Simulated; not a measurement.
The system is Hf3Ge.

```
Hf Ge
1.0
    -2.09397    2.09397    4.63807
     2.09397   -2.09397    4.63807
     2.09397    2.09397   -4.63807
Hf Ge
3 1
Direct
  0.50000 0.50000 0.00000
  0.25000 0.75000 0.50000
  0.75000 0.25000 0.50000
  0.00000 0.00000 0.00000
```

The cell comes from a database or a generator and needn't be the stable form of this composition.

- Program: an electronic-structure code
- Task: single point
- Functional: PBE
- Potentials or basis: built-in PAW
- Cutoff: 420 eV (not typed: the program's choice for these potentials)
- k mesh: 9 × 9 × 9
- Occupations: fermi-dirac, width 0.05 eV
- Spin: no spin polarisation

On this cell: pressure 0.1 GPa; largest force under 0.003 eV/Å; band gap on the k mesh none (metal or under the smearing width).

The same run follows on a disturbed copy (atoms moved at random, drawn with an rms of 0.05 Å):

```
Hf Ge
1.0
    -2.09397    2.09397    4.63807
     2.09397   -2.09397    4.63807
     2.09397    2.09397   -4.63807
Hf Ge
3 1
Cartesian
  -0.0314 0.0225 4.6525
  2.1045 0.0050 2.3189
  -0.0345 2.0623 2.2944
  0.0030 -0.0092 -0.1055
```

**Question.** What does the disturbed cell give?

**Answer.** The energy (extrapolated to zero smearing) moves by +11.6 meV/atom; pressure 0.3 GPa; largest force 0.585 eV/Å; band gap on the k mesh none (metal or under the smearing width).

Forces in eV/Å, atoms in the order of the input:
```
Hf   0.230 -0.289 -0.274
Hf  -0.465 -0.266 -0.121
Hf   0.409  0.418  0.024
Ge  -0.174  0.137  0.371
```

Stress tensor (GPa, compression positive):
```
 0.48  0.04  0.23
 0.04 -0.02 -0.21
 0.23 -0.21  0.52
```

Timing: of two timed runs behind this (PBE single point; inputs of 4 atoms), the shorter took 23 s of wall time and the longer 1.9 min, on 2 threads of Intel Xeon at 2.5 GHz (Skylake/Cascade Lake). Launch command: `dft run input.yaml --threads 2 --pin off --max-ram 5120MiB --backend cpu --events-out ev --progress --plain --runs-dir out`. The hosts were shared, and the program was a development build.
